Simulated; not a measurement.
**Cost of a DFT run on LiBH4**

```yaml
crystal:
  lattice:
    - [6.4494, 0.0, 0.0]
    - [0.0, 2.6535, 2.64595]
    - [0.0, -2.6535, 2.64595]
  atoms:
    - { symbol: Li, position: [0.0, 0.0, 0.0] }
    - { symbol: Li, position: [0.5, 0.0, 0.0] }
    - { symbol: B, position: [0.25, 0.48496, 0.016] }
    - { symbol: B, position: [0.75, 0.016, 0.48496] }
    - { symbol: H, position: [0.25, 0.7549, 0.19602] }
    - { symbol: H, position: [0.75, 0.19602, 0.7549] }
    - { symbol: H, position: [0.09624, 0.47225, 0.82263] }
    - { symbol: H, position: [0.90376, 0.82263, 0.47225] }
    - { symbol: H, position: [0.40376, 0.47225, 0.82263] }
    - { symbol: H, position: [0.59624, 0.82263, 0.47225] }
    - { symbol: H, position: [0.25, 0.25086, 0.2399] }
    - { symbol: H, position: [0.75, 0.2399, 0.25086] }
kpoints:
  mp_grid: { grid: [5, 7, 7] }
scf:
  occupations: { method: fermi_dirac, width: 0.02 }
hamiltonian:
  xc: pbe
  pseudopotentials: { kind: paw, frozen_core: stored }
output:
  forces: true
  stress: true
  populations: true
  efg:
    quadrupole_moments_barn: { Li: -0.0401, B: 0.04059, H: 0.00285783 }
relax:
  f_tol: 0.02
  max_steps: 60
```

```sh
dft run input.yaml --threads 1 --pin off --max-ram 3072MiB --backend cpu --events-out ev --progress --plain --runs-dir out
```

It runs on 1 thread of Intel Xeon 6975P-C (Granite Rapids) (x86_64; 16 cores open to the job, memory cap 3.0 GiB, no GPU), a shared host with a load of 0.4 a core.

Q: Estimate the wall time and the peak memory.

A: About 13 s of wall time (13 s of CPU time) and 0.41 GiB. The run holds 20 valence electrons in 22 bands, about 1773 plane waves a k-point and 48 irreducible k-points, and took 18 SCF iterations, over 3 ionic steps. Times on a shared host vary by tens of per cent.
